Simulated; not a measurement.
The calculation used DFT PBE, scalar-relativistic, plane waves, PAW. Settings: cutoff 420 eV, Γ-centred meshes spaced at most about 0.3 Å⁻¹ (2π included), Gaussian smearing. No spin polarisation.

Temperature and zero-point effects are left out.

Two relaxed structures of SnO2:

A.

```yaml
crystal:
  lattice:
    - [-2.02614, 2.02614, 5.18138]
    - [2.02614, -2.02614, 5.18138]
    - [2.02614, 2.02614, -5.18138]
  atoms:
    - { symbol: Sn, position: [0.75000, 0.25000, 0.50000] }
    - { symbol: Sn, position: [0.00000, 0.00000, 0.00000] }
    - { symbol: O, position: [0.79759, 0.79759, 0.00000] }
    - { symbol: O, position: [0.95241, 0.45241, 0.50000] }
    - { symbol: O, position: [0.20241, 0.20241, 0.00000] }
    - { symbol: O, position: [0.54759, 0.04759, 0.50000] }
```

B.

```yaml
crystal:
  lattice:
    - [1.61673, 0.93342, 4.94089]
    - [-1.61673, 0.93342, 4.94089]
    - [0.00000, -1.86684, 4.94089]
  atoms:
    - { symbol: Sn, position: [0.00000, 0.00000, 0.00000] }
    - { symbol: O, position: [0.26538, 0.26538, 0.26538] }
    - { symbol: O, position: [0.73462, 0.73462, 0.73462] }
```

Question: Which form is favoured at zero pressure, and by what margin per atom?

Answer: A is lower, by 92 meV/atom. A has the anatase type, space group I4_1/amd (No. 141), 14.2 Å³/atom and a gap of 1.32 eV on its mesh; B has the cadmium chloride type, space group R-3m (No. 166), 14.9 Å³/atom and a gap of 2.03 eV. Counting O atoms around Sn (those within 1.25 times the shortest such distance or 1.15 times the sum of covalent radii), A and B both have Sn 6. Origin: A, reached from a Materials Project cell; B, invented, matching a Materials Project cell. The lowest form computed isn't among them: it has the rutile type, space group P4_2/mnm (No. 136), 12.6 Å³/atom, is reached from a measured cell (COD) and lies 57 meV/atom below the best shown.

Weakly bound directions are ill-defined at this level, which has no dispersion term (R-3m), and this can change margins and order among such cells. Kohn–Sham gaps at this level usually fall short of measured ones. Cells relaxed within their symmetry can be saddle points. Some candidate types were left out of the draw beforehand, so a known form may be missing.
